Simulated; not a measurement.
## Energies and gaps of 2 cells of PtCl₂

2 cells of PtCl₂ were relaxed with r2SCAN+rVV10 in a plane-wave code. No spin polarisation and no zero-point or thermal motion.

database C2/m (6 atoms):
```cif
data_structure
_symmetry_space_group_name_H-M 'C2/m'
_symmetry_Int_Tables_number 12
_cell_length_a 11.6960
_cell_length_b 3.4238
_cell_length_c 3.5501
_cell_angle_alpha 90.000
_cell_angle_beta 107.533
_cell_angle_gamma 90.000
_cell_volume 135.56
loop_
_atom_site_label
_atom_site_type_symbol
_atom_site_symmetry_multiplicity
_atom_site_Wyckoff_symbol
_atom_site_fract_x
_atom_site_fract_y
_atom_site_fract_z
_atom_site_occupancy
Pt1 Pt 2 d 0.00000 0.50000 0.50000 1
Cl1 Cl 4 i 0.13909 0.00000 0.63997 1
```

database R-3m (18 atoms):
```cif
data_structure
_symmetry_space_group_name_H-M 'R-3m:H'
_symmetry_Int_Tables_number 166
_cell_length_a 13.0253
_cell_length_b 13.0253
_cell_length_c 8.5892
_cell_angle_alpha 90.000
_cell_angle_beta 90.000
_cell_angle_gamma 120.000
_cell_volume 1262.00
loop_
_atom_site_label
_atom_site_type_symbol
_atom_site_symmetry_multiplicity
_atom_site_Wyckoff_symbol
_atom_site_fract_x
_atom_site_fract_y
_atom_site_fract_z
_atom_site_occupancy
Pt1 Pt 18 h 0.08540 0.17080 0.83855 1
Cl1 Cl 18 f 0.91612 0.58278 0.33333 1
Cl2 Cl 18 h 0.08390 0.91610 0.31403 1
```

Energies are counted from the lowest cell, each relaxed with the functional named (k spacing about 0.3 1/Å); gaps are on the r2SCAN+rVV10 cells (d direct, i indirect).
```tsv
structure	space group	volume (Å³/atom)	E, r2SCAN+rVV10 (meV/atom)	E, PBE-D3(BJ) (meV/atom)	gap, PBE (eV)	gap, r2SCAN (eV)	gap, HSE06 (eV)	gap, PBE0 (eV)
database C2/m (6 atoms)	C2/m	22.59	40	34	0.62 i (Y₂ → C₂–Y₂ (0.40))	0.94 i (Y₂ → (0.362, -0.365, 0.003))	2.20 i (Y₂ → C₂–Y₂ (0.40))	2.96 i (Y₂ → C₂–Y₂ (0.40))
database R-3m (18 atoms)	R-3m	23.37	0	0	1.54 i (Γ → T)	1.85 i (Γ → T)	3.01 i (Γ → T)	3.78 i (Γ → T)
```

Among these cells the lowest with r2SCAN+rVV10 is database R-3m (18 atoms), 40 meV an atom below the next, database C2/m (6 atoms). Other structures, not computed here, could lie lower. PBE-D3(BJ) agrees on the lowest cell.

Against database R-3m (18 atoms) (HSE06 gap 3.01 eV): database C2/m (6 atoms) -0.81 eV at -3.3 % volume.

Spin-orbit coupling is left out, which matters wherever the heavy atoms make up the band edges.

Where an edge lies off the special points, it is a point of the mesh or the k point where a search put PBE's edge or least direct gap, reused for the other functionals, whose own edges may lie a little apart.

Coordinates of k points refer to the reciprocal vectors of the primitive cell of the runs.

The meshes of the hybrids are coarse, so their gaps aren't converged to the digits shown.

Time and hardware: 13 timed runs behind this (inputs of 6 to 18 atoms) took 3.8 to 96 s of wall time each (median 22 s), on 4 threads of AMD EPYC 7R13 (Zen 3) or Arm Neoverse V2, plus one NVIDIA H100 GPU for 6 of the runs. Among them: PBE band structure (2 runs), 4.2 to 6 s each on 4 threads, plus one NVIDIA H100 GPU for one of the runs; PBE-D3(BJ) relaxation (2 runs), 14 to 53 s each on 4 threads, plus one NVIDIA H100 GPU for one of the runs; PBE0 single point (2 runs), 22 to 61 s each on 4 threads, plus one NVIDIA H100 GPU for one of the runs; r2SCAN+rVV10 relaxation (2 runs), 20 to 81 s each on 4 threads, plus one NVIDIA H100 GPU for one of the runs. This isn't a like-for-like benchmark. The hosts were shared, and the program was a development build.
